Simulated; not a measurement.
# ZrN: stiffness from strained cells, part 2 of 4

How stiff is the crystal, and how unevenly? Runs: cell and atoms relaxed (PAW); reference run (PAW); cell relaxed at 20 GPa (PAW); at 20 GPa (PAW).

DFT r²SCAN. The steps go on from the part before.

## 3. Reference run, PAW

The COD entry's cell or inner coordinates are ideal or old and differ from later refinements, so a difference from it is no clean test against experiment.

Contents of input.yaml:

```yaml
crystal:
  lattice:
    - [0.0, 2.29326091084, 2.29326091084]
    - [2.29326091084, 0.0, 2.29326091084]
    - [2.29326091084, 2.29326091084, 0.0]
  atoms:
    - { symbol: Zr, position: [0.5, 0.5, 0.5] }
    - { symbol: "N", position: [0.0, 0.0, 0.0] }
kpoints:
  mp_grid: { grid: [16, 16, 16] }
scf:
  occupations: { method: fermi_dirac, width: 0.1 }
hamiltonian:
  xc: r2scan
  pseudopotentials: { kind: paw }
elastic:
  mode: relaxed_ion
  stencil: four_point
  amplitude: 0.003
```

Command:

```console
$ dft run input.yaml --threads 1 --pin off --max-ram 2560MiB --backend cpu --events-out ev --progress --plain --runs-dir out
```

What it wrote:

```text
[... 10 set-up lines as earlier in the session ...]
Crystal: 2 atoms, lattice volume = 24.121 Å³
Basis set: ecut = 500 eV, 609 PW (Γ), exchange–correlation on 96×96×96 points (64 copies of the dense FFT grid, shifted against one another)
Bands: 13, of which v1, the nominal top of the filled ones, is band 9 counted from 1 (8 counted from 0)
[... 2 set-up lines as earlier in the session ...]
k-points: 145 of 4096
[... 10 set-up lines as earlier in the session ...]
SCF iter   1: F=—  HF=-4583.663403 eV  |F-HF|=—  |Δ(HF+E_count)|=         —  Δρ=1.22e-2  dr2=4.43e-2  dr2_τ=1.16e-1  ethr=1.77e-3  ⟨swp⟩=5.0  Hψ=9461  notcnv=0
preconditioner: auto → none  [metal: Δε(μ)=0.050 eV  Ē_g=11.338 eV  σ=0.100 eV  W_gap=0.12  n_scr=8 (ndim 8)  ℏωp=22.7 eV  f_vac=0.000  D(μ)=0.61/eV (n_scr^D=0)  sad-step TF]
SCF iter   2: F=—  HF=-4583.734335 eV  |F-HF|=—  |Δ(HF+E_count)|=   7.09e-2  Δρ=7.13e-3  dr2=1.15e-2  dr2_τ=6.39e-4  ethr=2.61e-4  ⟨swp⟩=2.0  Hψ=4349  notcnv=0  defer=1
SCF iter   3: F=—  HF=-4583.733323 eV  |F-HF|=—  |Δ(HF+E_count)|=   1.01e-3  Δρ=1.78e-3  dr2=6.87e-4  dr2_τ=6.35e-5  ethr=6.78e-5  ⟨swp⟩=2.3  Hψ=2825  notcnv=0  defer=1
SCF iter   4: F=—  HF=-4583.733268 eV  |F-HF|=—  |Δ(HF+E_count)|=   5.57e-5  Δρ=7.96e-4  dr2=1.80e-4  dr2_τ=1.89e-5  ethr=4.04e-6  ⟨swp⟩=2.0  Hψ=2527  notcnv=0  defer=1
SCF iter   5: F=—  HF=-4583.733242 eV  |F-HF|=—  |Δ(HF+E_count)|=   2.56e-5  Δρ=3.91e-4  dr2=4.45e-5  dr2_τ=6.39e-7  ethr=1.06e-6  ⟨swp⟩=1.0  Hψ=1906  notcnv=0  defer=1
SCF iter   6: F=—  HF=-4583.733238 eV  |F-HF|=—  |Δ(HF+E_count)|=   3.93e-6  Δρ=9.20e-5  dr2=2.56e-6  dr2_τ=3.24e-8  ethr=2.62e-7  ⟨swp⟩=2.3  Hψ=2412  notcnv=0  defer=1
SCF iter   7: F=—  HF=-4583.733238 eV  |F-HF|=—  |Δ(HF+E_count)|=   1.72e-7  Δρ=7.44e-6  dr2=1.59e-8  dr2_τ=2.91e-10  ethr=1.51e-8  ⟨swp⟩=2.0  Hψ=2420  notcnv=0  defer=1
SCF iter   8: F=—  HF=-4583.733238 eV  |F-HF|=—  |Δ(HF+E_count)|=   7.52e-7  Δρ=4.85e-7  dr2=3.08e-11  dr2_τ=1.05e-11  ethr=9.35e-11  ⟨swp⟩=2.2  Hψ=3151  notcnv=0  defer=1
SCF iter   9: F=—  HF=-4583.733238 eV  |F-HF|=—  |Δ(HF+E_count)|=  2.46e-11  Δρ=2.03e-7  dr2=1.14e-11  dr2_τ=8.44e-13  ethr=1.81e-13 (applied; sched 1.00e-12)  ⟨swp⟩=2.2  Hψ=3108  notcnv=0  defer=1
SCF iter  10: F=—  HF=-4583.733238 eV  |F-HF|=—  |Δ(HF+E_count)|=  2.73e-12  Δρ=6.98e-8  dr2=1.53e-12  dr2_τ=2.02e-14  ethr=6.71e-14 (applied; sched 1.00e-12)  ⟨swp⟩=2.4  Hψ=2505  notcnv=0  defer=1
SCF iter  11: F=-4583.733238 eV  HF=-4583.733238 eV  |F-HF|=4.55e-12  |Δ(HF+E_count)|=  9.09e-13  Δρ=9.05e-9  dr2=2.51e-14  dr2_τ=3.22e-16  ethr=1.00e-12  ⟨swp⟩=3.0  Hψ=7052  notcnv=0
SCF 1 converged in 11 iterations: F = -4583.733238 eV  dr2 = 2.51e-14
[... 2 set-up lines as earlier in the session ...]
iter 1 solved again at ethr=1.00e-12 eV; its pass at ethr=3.10e-3 eV (dr2=1.48e-14 eV) is discarded
SCF iter   1: F=—  HF=-4583.733238 eV  |F-HF|=—  |Δ(HF+E_count)|=         —  Δρ=9.13e-9  dr2=2.56e-14  dr2_τ=3.12e-16  ethr=1.00e-12  ⟨swp⟩=1.0  Hψ=10111  notcnv=0
preconditioner: auto → none  [metal: Δε(μ)=0.026 eV  Ē_g=11.173 eV  σ=0.100 eV  W_gap=0.06  n_scr=8 (ndim 8)  ℏωp=22.7 eV  f_vac=0.000  D(μ)=0.62/eV (n_scr^D=0)]
SCF iter   2: F=-4583.733238 eV  HF=-4583.733238 eV  |F-HF|=1.82e-12  |Δ(HF+E_count)|=  1.82e-12  Δρ=7.85e-9  dr2=1.29e-14  dr2_τ=3.04e-15  ethr=1.00e-12  ⟨swp⟩=4.5  Hψ=6366  notcnv=0
SCF 2 converged in 2 iterations: F = -4583.733238 eV  dr2 = 1.29e-14
Crystal: 2 atoms, lattice volume = 23.976 Å³
Symmetry: 16 space group operations
k-points: 349 of 4096
iter 1 solved again at ethr=2.16e-6 eV; its pass at ethr=3.10e-3 eV (dr2=3.68e-4 eV) is discarded
SCF iter   1: F=—  HF=-4583.730662 eV  |F-HF|=—  |Δ(HF+E_count)|=         —  Δρ=1.33e-3  dr2=3.55e-4  dr2_τ=8.83e-4  ethr=2.16e-6  ⟨swp⟩=2.0  Hψ=28451  notcnv=0  defer=1
preconditioner: auto → none  [metal: Δε(μ)=0.015 eV  Ē_g=11.235 eV  σ=0.100 eV  W_gap=0.04  n_scr=8 (ndim 8)  ℏωp=22.8 eV  f_vac=0.000  D(μ)=0.62/eV (n_scr^D=0)]
SCF iter   2: F=—  HF=-4583.731723 eV  |F-HF|=—  |Δ(HF+E_count)|=   1.06e-3  Δρ=5.54e-4  dr2=3.98e-5  dr2_τ=7.14e-6  ethr=2.09e-6  ⟨swp⟩=2.0  Hψ=7190  notcnv=0  defer=1
SCF iter   3: F=—  HF=-4583.731720 eV  |F-HF|=—  |Δ(HF+E_count)|=   2.71e-6  Δρ=2.67e-4  dr2=1.56e-5  dr2_τ=2.78e-6  ethr=2.34e-7  ⟨swp⟩=2.3  Hψ=6585  notcnv=0  defer=1
SCF iter   4: F=—  HF=-4583.731718 eV  |F-HF|=—  |Δ(HF+E_count)|=   2.05e-6  Δρ=9.16e-5  dr2=1.44e-6  dr2_τ=2.07e-7  ethr=9.18e-8  ⟨swp⟩=2.0  Hψ=6058  notcnv=0  defer=1
SCF iter   5: F=—  HF=-4583.731717 eV  |F-HF|=—  |Δ(HF+E_count)|=   1.12e-6  Δρ=2.02e-5  dr2=2.87e-8  dr2_τ=5.15e-9  ethr=8.46e-9  ⟨swp⟩=2.0  Hψ=5525  notcnv=0  defer=1
SCF iter   6: F=—  HF=-4583.731717 eV  |F-HF|=—  |Δ(HF+E_count)|=   2.42e-8  Δρ=4.96e-6  dr2=3.73e-9  dr2_τ=3.18e-10  ethr=1.69e-10  ⟨swp⟩=2.4  Hψ=6856  notcnv=0  defer=1
SCF iter   7: F=—  HF=-4583.731717 eV  |F-HF|=—  |Δ(HF+E_count)|=   2.48e-9  Δρ=8.65e-7  dr2=1.45e-10  dr2_τ=4.54e-12  ethr=2.19e-11  ⟨swp⟩=2.0  Hψ=6139  notcnv=0  defer=1
SCF iter   8: F=—  HF=-4583.731717 eV  |F-HF|=—  |Δ(HF+E_count)|=  9.28e-11  Δρ=1.36e-7  dr2=3.92e-12  dr2_τ=1.82e-13  ethr=8.54e-13 (applied; sched 1.00e-12)  ⟨swp⟩=2.6  Hψ=7466  notcnv=0  defer=1
SCF iter   9: F=—  HF=-4583.731717 eV  |F-HF|=—  |Δ(HF+E_count)|=  9.09e-13  Δρ=2.26e-8  dr2=1.28e-13  dr2_τ=1.01e-14  ethr=2.30e-14 (applied; sched 1.00e-12)  ⟨swp⟩=2.1  Hψ=6719  notcnv=0  defer=1
SCF iter  10: F=-4583.731717 eV  HF=-4583.731717 eV  |F-HF|=9.09e-13  |Δ(HF+E_count)|=    0.00e0  Δρ=2.12e-9  dr2=4.61e-16  dr2_τ=1.46e-16  ethr=1.00e-12  ⟨swp⟩=4.0  Hψ=14440  notcnv=0
SCF 3 converged in 10 iterations: F = -4583.731717 eV  dr2 = 4.61e-16
Crystal: 2 atoms, lattice volume = 24.265 Å³
iter 1 solved again at ethr=1.60e-9 eV; its pass at ethr=3.10e-3 eV (dr2=2.72e-7 eV) is discarded
SCF iter   1: F=—  HF=-4583.731738 eV  |F-HF|=—  |Δ(HF+E_count)|=         —  Δρ=3.87e-5  dr2=2.72e-7  dr2_τ=3.39e-7  ethr=1.60e-9  ⟨swp⟩=2.0  Hψ=27620  notcnv=0  defer=1
preconditioner: auto → none  [metal: Δε(μ)=0.006 eV  Ē_g=11.132 eV  σ=0.100 eV  W_gap=0.02  n_scr=8 (ndim 8)  ℏωp=22.6 eV  f_vac=0.000  D(μ)=0.63/eV (n_scr^D=0)]
SCF iter   2: F=—  HF=-4583.731739 eV  |F-HF|=—  |Δ(HF+E_count)|=   7.96e-7  Δρ=1.67e-5  dr2=3.53e-8  dr2_τ=8.71e-9  ethr=1.60e-9  ⟨swp⟩=2.0  Hψ=7019  notcnv=0  defer=1
SCF iter   3: F=—  HF=-4583.731739 eV  |F-HF|=—  |Δ(HF+E_count)|=   1.23e-9  Δρ=9.38e-6  dr2=1.57e-8  dr2_τ=2.56e-9  ethr=2.08e-10  ⟨swp⟩=2.3  Hψ=6380  notcnv=0  defer=1
SCF iter   4: F=—  HF=-4583.731739 eV  |F-HF|=—  |Δ(HF+E_count)|=   1.92e-9  Δρ=2.78e-6  dr2=1.19e-9  dr2_τ=1.84e-10  ethr=9.22e-11  ⟨swp⟩=2.0  Hψ=6023  notcnv=0  defer=1
SCF iter   5: F=—  HF=-4583.731739 eV  |F-HF|=—  |Δ(HF+E_count)|=  1.04e-10  Δρ=6.34e-7  dr2=3.26e-11  dr2_τ=5.07e-12  ethr=6.99e-12  ⟨swp⟩=2.0  Hψ=5650  notcnv=0  defer=1
SCF iter   6: F=—  HF=-4583.731739 eV  |F-HF|=—  |Δ(HF+E_count)|=  2.09e-11  Δρ=1.96e-7  dr2=6.52e-12  dr2_τ=4.12e-13  ethr=1.92e-13 (applied; sched 1.00e-12)  ⟨swp⟩=2.1  Hψ=7355  notcnv=0  defer=1
SCF iter   7: F=—  HF=-4583.731739 eV  |F-HF|=—  |Δ(HF+E_count)|=  2.73e-12  Δρ=3.16e-8  dr2=1.91e-13  dr2_τ=6.52e-15  ethr=3.84e-14 (applied; sched 1.00e-12)  ⟨swp⟩=2.5  Hψ=6905  notcnv=0  defer=1
SCF iter   8: F=-4583.731739 eV  HF=-4583.731739 eV  |F-HF|=1.82e-12  |Δ(HF+E_count)|=    0.00e0  Δρ=9.08e-9  dr2=1.73e-14  dr2_τ=9.00e-16  ethr=1.00e-12  ⟨swp⟩=4.0  Hψ=14805  notcnv=0
SCF 4 converged in 8 iterations: F = -4583.731739 eV  dr2 = 1.73e-14
Crystal: 2 atoms, lattice volume = 24.193 Å³
SCF iter   1: F=—  HF=-4583.732849 eV  |F-HF|=—  |Δ(HF+E_count)|=         —  Δρ=1.19e-6  dr2=2.42e-11  dr2_τ=1.87e-10  ethr=1.00e-12  ⟨swp⟩=8.7  Hψ=35082  notcnv=0  defer=1
preconditioner: auto → none  [metal: Δε(μ)=0.003 eV  Ē_g=11.150 eV  σ=0.100 eV  W_gap=0.01  n_scr=8 (ndim 8)  ℏωp=22.6 eV  f_vac=0.000  D(μ)=0.63/eV (n_scr^D=0)]
SCF iter   2: F=—  HF=-4583.732849 eV  |F-HF|=—  |Δ(HF+E_count)|=  7.24e-10  Δρ=5.92e-7  dr2=5.91e-12  dr2_τ=2.50e-11  ethr=1.42e-13 (applied; sched 1.00e-12)  ⟨swp⟩=2.1  Hψ=9239  notcnv=0  defer=1
SCF iter   3: F=—  HF=-4583.732849 eV  |F-HF|=—  |Δ(HF+E_count)|=  3.11e-10  Δρ=1.37e-7  dr2=4.36e-12  dr2_τ=7.58e-13  ethr=3.48e-14 (applied; sched 1.00e-12)  ⟨swp⟩=2.0  Hψ=7265  notcnv=0  defer=1
SCF iter   4: F=-4583.732849 eV  HF=-4583.732849 eV  |F-HF|=9.09e-13  |Δ(HF+E_count)|=  2.73e-12  Δρ=2.76e-8  dr2=4.48e-14  dr2_τ=3.47e-14  ethr=1.00e-12  ⟨swp⟩=3.1  Hψ=17665  notcnv=0
SCF 5 converged in 4 iterations: F = -4583.732849 eV  dr2 = 4.48e-14
Crystal: 2 atoms, lattice volume = 24.048 Å³
SCF iter   1: F=—  HF=-4583.732864 eV  |F-HF|=—  |Δ(HF+E_count)|=         —  Δρ=9.17e-7  dr2=2.09e-11  dr2_τ=1.88e-10  ethr=1.00e-12  ⟨swp⟩=9.4  Hψ=36927  notcnv=0  defer=1
preconditioner: auto → none  [metal: Δε(μ)=0.014 eV  Ē_g=11.204 eV  σ=0.100 eV  W_gap=0.03  n_scr=8 (ndim 8)  ℏωp=22.7 eV  f_vac=0.000  D(μ)=0.62/eV (n_scr^D=0)]
SCF iter   2: F=—  HF=-4583.732864 eV  |F-HF|=—  |Δ(HF+E_count)|=  1.14e-10  Δρ=4.60e-7  dr2=5.21e-12  dr2_τ=7.55e-12  ethr=1.23e-13 (applied; sched 1.00e-12)  ⟨swp⟩=2.1  Hψ=9919  notcnv=0  defer=1
SCF iter   3: F=—  HF=-4583.732864 eV  |F-HF|=—  |Δ(HF+E_count)|=  1.91e-11  Δρ=5.57e-8  dr2=8.37e-13  dr2_τ=1.25e-13  ethr=3.07e-14 (applied; sched 1.00e-12)  ⟨swp⟩=2.0  Hψ=7189  notcnv=0  defer=1
SCF iter   4: F=-4583.732864 eV  HF=-4583.732864 eV  |F-HF|=1.82e-12  |Δ(HF+E_count)|=  2.73e-12  Δρ=1.58e-8  dr2=1.49e-14  dr2_τ=1.25e-14  ethr=1.00e-12  ⟨swp⟩=3.0  Hψ=16667  notcnv=0
SCF 6 converged in 4 iterations: F = -4583.732864 eV  dr2 = 1.49e-14
Symmetry: 8 space group operations
k-points: 621 of 4096
iter 1 solved again at ethr=1.58e-7 eV; its pass at ethr=3.10e-3 eV (dr2=2.69e-5 eV) is discarded
SCF iter   1: F=—  HF=-4583.732730 eV  |F-HF|=—  |Δ(HF+E_count)|=         —  Δρ=3.60e-4  dr2=2.42e-5  dr2_τ=1.88e-4  ethr=1.58e-7  ⟨swp⟩=2.7  Hψ=53582  notcnv=0  defer=2
preconditioner: auto → none  [metal: Δε(μ)=0.006 eV  Ē_g=11.179 eV  σ=0.100 eV  W_gap=0.02  n_scr=8 (ndim 8)  ℏωp=22.7 eV  f_vac=0.000  D(μ)=0.62/eV (n_scr^D=0)]
SCF iter   2: F=—  HF=-4583.732878 eV  |F-HF|=—  |Δ(HF+E_count)|=   1.49e-4  Δρ=1.26e-4  dr2=9.23e-7  dr2_τ=6.46e-7  ethr=1.42e-7  ⟨swp⟩=2.0  Hψ=13325  notcnv=0  defer=2
SCF iter   3: F=—  HF=-4583.732879 eV  |F-HF|=—  |Δ(HF+E_count)|=   8.95e-7  Δρ=5.74e-5  dr2=1.87e-7  dr2_τ=1.57e-8  ethr=5.43e-9  ⟨swp⟩=2.0  Hψ=12761  notcnv=0  defer=2
SCF iter   4: F=—  HF=-4583.732879 eV  |F-HF|=—  |Δ(HF+E_count)|=   2.97e-7  Δρ=1.52e-5  dr2=6.34e-8  dr2_τ=7.49e-9  ethr=1.10e-9  ⟨swp⟩=2.0  Hψ=12773  notcnv=0  defer=2
SCF iter   5: F=—  HF=-4583.732879 eV  |F-HF|=—  |Δ(HF+E_count)|=   1.41e-8  Δρ=2.80e-6  dr2=1.88e-9  dr2_τ=1.64e-10  ethr=3.73e-10  ⟨swp⟩=2.0  Hψ=10191  notcnv=0  defer=2
SCF iter   6: F=—  HF=-4583.732879 eV  |F-HF|=—  |Δ(HF+E_count)|=  2.42e-10  Δρ=7.69e-7  dr2=1.13e-10  dr2_τ=8.20e-12  ethr=1.10e-11  ⟨swp⟩=2.7  Hψ=12734  notcnv=0  defer=2
SCF iter   7: F=—  HF=-4583.732879 eV  |F-HF|=—  |Δ(HF+E_count)|=  4.73e-11  Δρ=1.51e-7  dr2=2.19e-12  dr2_τ=1.79e-13  ethr=6.66e-13 (applied; sched 1.00e-12)  ⟨swp⟩=2.9  Hψ=13714  notcnv=0  defer=2
SCF iter   8: F=—  HF=-4583.732879 eV  |F-HF|=—  |Δ(HF+E_count)|=  9.09e-13  Δρ=3.03e-8  dr2=2.33e-13  dr2_τ=1.06e-14  ethr=1.29e-14 (applied; sched 1.00e-12)  ⟨swp⟩=2.6  Hψ=12971  notcnv=0  defer=2
SCF iter   9: F=-4583.732879 eV  HF=-4583.732879 eV  |F-HF|=0.00e0  |Δ(HF+E_count)|=  9.09e-13  Δρ=1.14e-8  dr2=3.17e-14  dr2_τ=1.76e-15  ethr=1.00e-12  ⟨swp⟩=4.0  Hψ=23822  notcnv=0
SCF 7 converged in 9 iterations: F = -4583.732879 eV  dr2 = 3.17e-14
iter 1 solved again at ethr=2.02e-10 eV; its pass at ethr=3.10e-3 eV (dr2=3.44e-8 eV) is discarded
SCF iter   1: F=—  HF=-4583.732879 eV  |F-HF|=—  |Δ(HF+E_count)|=         —  Δρ=1.42e-5  dr2=3.30e-8  dr2_τ=1.56e-8  ethr=2.02e-10  ⟨swp⟩=2.5  Hψ=50703  notcnv=0  defer=2
SCF iter   2: F=—  HF=-4583.732879 eV  |F-HF|=—  |Δ(HF+E_count)|=   4.75e-8  Δρ=6.41e-6  dr2=6.38e-9  dr2_τ=8.24e-10  ethr=1.94e-10  ⟨swp⟩=2.2  Hψ=12475  notcnv=0  defer=2
SCF iter   3: F=—  HF=-4583.732879 eV  |F-HF|=—  |Δ(HF+E_count)|=   3.36e-9  Δρ=4.48e-6  dr2=4.42e-9  dr2_τ=6.77e-10  ethr=3.75e-11  ⟨swp⟩=2.0  Hψ=10887  notcnv=0  defer=2
SCF iter   4: F=—  HF=-4583.732879 eV  |F-HF|=—  |Δ(HF+E_count)|=  1.58e-10  Δρ=1.24e-6  dr2=1.71e-10  dr2_τ=2.15e-11  ethr=2.60e-11  ⟨swp⟩=2.2  Hψ=9998  notcnv=0  defer=2
SCF iter   5: F=—  HF=-4583.732879 eV  |F-HF|=—  |Δ(HF+E_count)|=  2.24e-10  Δρ=1.20e-7  dr2=2.25e-12  dr2_τ=3.88e-13  ethr=1.00e-12  ⟨swp⟩=2.2  Hψ=13046  notcnv=0  defer=2
SCF iter   6: F=-4583.732879 eV  HF=-4583.732879 eV  |F-HF|=1.82e-12  |Δ(HF+E_count)|=  4.55e-12  Δρ=2.47e-8  dr2=7.30e-14  dr2_τ=6.39e-15  ethr=1.00e-12  ⟨swp⟩=3.0  Hψ=33558  notcnv=0
SCF 8 converged in 6 iterations: F = -4583.732879 eV  dr2 = 7.30e-14
SCF iter   1: F=—  HF=-4583.733143 eV  |F-HF|=—  |Δ(HF+E_count)|=         —  Δρ=1.31e-6  dr2=3.40e-11  dr2_τ=2.82e-10  ethr=1.00e-12  ⟨swp⟩=9.1  Hψ=58956  notcnv=0  defer=2
preconditioner: auto → none  [metal: Δε(μ)=0.002 eV  Ē_g=11.175 eV  σ=0.100 eV  W_gap=0.01  n_scr=8 (ndim 8)  ℏωp=22.7 eV  f_vac=0.000  D(μ)=0.62/eV (n_scr^D=0)]
SCF iter   2: F=—  HF=-4583.733143 eV  |F-HF|=—  |Δ(HF+E_count)|=  5.55e-10  Δρ=6.55e-7  dr2=8.63e-12  dr2_τ=2.44e-11  ethr=2.00e-13 (applied; sched 1.00e-12)  ⟨swp⟩=2.5  Hψ=17393  notcnv=0  defer=2
SCF iter   3: F=—  HF=-4583.733143 eV  |F-HF|=—  |Δ(HF+E_count)|=  2.32e-10  Δρ=1.50e-7  dr2=5.90e-12  dr2_τ=7.90e-13  ethr=5.08e-14 (applied; sched 1.00e-12)  ⟨swp⟩=2.0  Hψ=12716  notcnv=0  defer=2
SCF iter   4: F=-4583.733143 eV  HF=-4583.733143 eV  |F-HF|=0.00e0  |Δ(HF+E_count)|=  9.09e-13  Δρ=2.36e-8  dr2=2.17e-14  dr2_τ=2.17e-14  ethr=1.00e-12  ⟨swp⟩=3.2  Hψ=31478  notcnv=0
SCF 9 converged in 4 iterations: F = -4583.733143 eV  dr2 = 2.17e-14
SCF iter   1: F=—  HF=-4583.733143 eV  |F-HF|=—  |Δ(HF+E_count)|=         —  Δρ=1.31e-6  dr2=3.43e-11  dr2_τ=2.82e-10  ethr=1.00e-12  ⟨swp⟩=9.2  Hψ=61416  notcnv=0  defer=2
SCF iter   2: F=—  HF=-4583.733143 eV  |F-HF|=—  |Δ(HF+E_count)|=  5.58e-10  Δρ=6.59e-7  dr2=8.72e-12  dr2_τ=2.45e-11  ethr=2.01e-13 (applied; sched 1.00e-12)  ⟨swp⟩=2.5  Hψ=17674  notcnv=0  defer=2
SCF iter   3: F=—  HF=-4583.733143 eV  |F-HF|=—  |Δ(HF+E_count)|=  2.36e-10  Δρ=1.43e-7  dr2=5.42e-12  dr2_τ=7.14e-13  ethr=5.13e-14 (applied; sched 1.00e-12)  ⟨swp⟩=2.0  Hψ=12730  notcnv=0  defer=2
SCF iter   4: F=-4583.733143 eV  HF=-4583.733143 eV  |F-HF|=9.09e-13  |Δ(HF+E_count)|=  3.64e-12  Δρ=2.24e-8  dr2=2.12e-14  dr2_τ=1.83e-14  ethr=1.00e-12  ⟨swp⟩=3.2  Hψ=31429  notcnv=0
SCF 10 converged in 4 iterations: F = -4583.733143 eV  dr2 = 2.12e-14
SCF converged after 2 iterations
Free energy (F): -4583.733238 eV
Harris-Foulkes:  -4583.733238 eV  (|F-HF|=1.82e-12)
Internal energy: -4583.712790 eV  (E = F + TS)
E sigma→0 (E₀):  -4583.723014 eV
Entropy (-TS):   -0.020448 eV (-10.224 meV/atom)
Fermi energy:    17.878546 eV
--- Per-component energies (eV) ---
  E_band       = -38.370170
  E_kinetic    = 467.596698
  E_local      = -622.521474  (includes V_loc(G=0)·N_el)
  E_nonlocal   = 122.261284
  E_hartree    = 187.617617
  E_xc         = -217.916220
  E_vxc        = -298.914278  (∫ρ·V_xc dr)
  E_paw        = -3098.949997  (= ΣΔE_a)
  E_vpaw       = -99.241131  (= ΣTr[D̂ρ^β])
  E_aug_tail   = 0.000025  (compensation charges beyond the density's cutoff)
  E_vtau       = 17.213472  (kinetic-family band-sum trace: ∫τ·v_τ [+ j·A + Jᵃ·Aᵃ] dr)
  E_ewald      = -1421.606417
  E_core_change = -0.194306  (= ΣΔE_core)
  E_smearing   = -0.020448  (= −TS)
  E_closure    = 0.000000  (closes the sum)
  Σ components = -4583.733238   (vs F -4583.733238, Δ=0.00e0)
--- Forces (eV/Å), atoms counted from 1 ---
  atom   1  Zr     0.00000000    -0.00000000     0.00000000
  atom   2  N     -0.00000000     0.00000000    -0.00000000
  max |Σ_I F_I| component: 1.71e-29 eV/Å
--- Stress (GPa, compression-positive) ---
       -0.024042       0.000000      -0.000000
        0.000000      -0.024042       0.000000
       -0.000000       0.000000      -0.024042
  P = ⅓ Tr σ = -0.0240 GPa (-0.240 kbar)
--- Band table (eV; the first three rows and the last of 145) ---
  k-point 0: bands = ["-33.6074", "-10.5247", "-10.5247", "-10.5247", "0.4323", "14.8459", "14.8459", "14.8459", "17.4817", "17.4817", "17.4817", "19.5269", "19.5269"]
  k-point 1: bands = ["-33.6019", "-10.5759", "-10.5282", "-10.5282", "0.5134", "14.5106", "14.6148", "14.6148", "17.5991", "17.6036", "17.6036", "19.8237", "19.8237"]
  k-point 2: bands = ["-33.5863", "-10.7186", "-10.5381", "-10.5381", "0.7438", "13.7283", "14.0799", "14.0799", "17.8384", "17.9228", "17.9228", "20.5910", "20.5910"]
  k-point 144: bands = ["-33.4137", "-11.1751", "-11.1751", "-10.9563", "1.5340", "12.0243", "12.7635", "12.7635", "18.9121", "18.9121", "22.4607", "22.6053", "23.9928"]
--- Elastic constants: 2 strain directions × 4 members + reference (group order 48) ---
  dense FFT box of the reference and of every strained cell: 24×24×24
  strains applied: 11, 23; error gains: componentwise 1.00 (the most a stress slope's error grows in a printed constant), spectral 1.73 (1 for all six strains in a standard setting)
  C = ∂σ_k/∂η_j (tension-positive GPa; Voigt order 11 22 33 23 13 12):
       554.780    115.836    115.836      0.000      0.000     -0.000
       115.836    554.780    115.836     -0.000      0.000      0.000
       115.836    115.836    554.780     -0.000     -0.000      0.000
         0.000      0.000      0.000    129.820      0.000     -0.000
         0.000     -0.000     -0.000     -0.000    129.820      0.000
         0.000     -0.000      0.000     -0.000     -0.000    129.820
  reference stress σ⁰ (GPa):      0.024      0.024      0.024      0.000      0.000     -0.000
  C* (energy form; C + prestress term) asymmetry max|C*_kj − C*_jk| = 2.842e-14 GPa — a small one proves nothing (zero by symmetry where the batch's group is 432, −43m or m−3m); a large one is finite-difference/SCF noise where every solve meets its electron count
  moduli (Voigt/Reuss/Hill, GPa): K = 262.15/262.15/262.15   G = 165.68/155.17/160.43   E = 399.74   ν = 0.246
  mechanically stable: yes (min eigenvalue of sym C = 129.82 GPa)
  strain η (Voigt 11):  stress-route row diagonal C_11 = 554.78 GPa, energy-path curvature d²(F+E_count+ΔE)/dδ²/Ω₀ = 554.80 GPa
    cells at ±δ against ±2δ: C11 554.86 and 555.09 GPa, apart by 0.04 % of the column's largest entry
         δ    σ_11 (GPa)             F (eV)   n_scf  n_hpsi   n_pw
    -6.000e-3      -3.4219       -4583.7317168      10  100313    620   relax 0 steps, max|allowed force component| 3.20e-30 eV/Å
    -3.000e-3      -1.6696       -4583.7328640       4   75588    620   relax 0 steps, max|allowed force component| 5.28e-30 eV/Å
     3.000e-3       1.6596       -4583.7328489       4   74133    636   relax 0 steps, max|allowed force component| 3.94e-30 eV/Å
     6.000e-3       3.2392       -4583.7317391       8   86637    636   relax 0 steps, max|allowed force component| 9.47e-30 eV/Å
  strain η (Voigt 23):  stress-route row diagonal C_44 = 129.82 GPa, energy-path curvature d²(F+E_count+ΔE)/dδ²/Ω₀ = 129.82 GPa
    cells at ±δ against ±2δ: C44 129.82 and 129.82 GPa, apart by 0.00 % of the column's largest entry
         δ    σ_23 (GPa)             F (eV)   n_scf  n_hpsi   n_pw
    -6.000e-3      -0.7789       -4583.7328794       9  174561    628   relax 0 steps, max|allowed force component| 2.64e-29 eV/Å
    -3.000e-3      -0.3895       -4583.7331431       4  131929    628   relax 0 steps, max|allowed force component| 1.76e-28 eV/Å
     3.000e-3       0.3895       -4583.7331431       4  129231    628   relax 0 steps, max|allowed force component| 1.68e-29 eV/Å
     6.000e-3       0.7789       -4583.7328794       6  139361    628   relax 0 steps, max|allowed force component| 2.01e-29 eV/Å
```

Wall time 2.2 min (1 thread of Arm Neoverse V2, shared host); peak memory 0.57 GiB.

C in GPa (Voigt order xx, yy, zz, yz, xz, xy):

```
554.8 115.8 115.8   0.0   0.0   0.0
115.8 554.8 115.8   0.0   0.0   0.0
115.8 115.8 554.8   0.0   0.0   0.0
  0.0   0.0   0.0 129.8   0.0   0.0
  0.0   0.0   0.0   0.0 129.8   0.0
  0.0   0.0   0.0   0.0   0.0 129.8
```

(Part 2 of 4 ends here.)
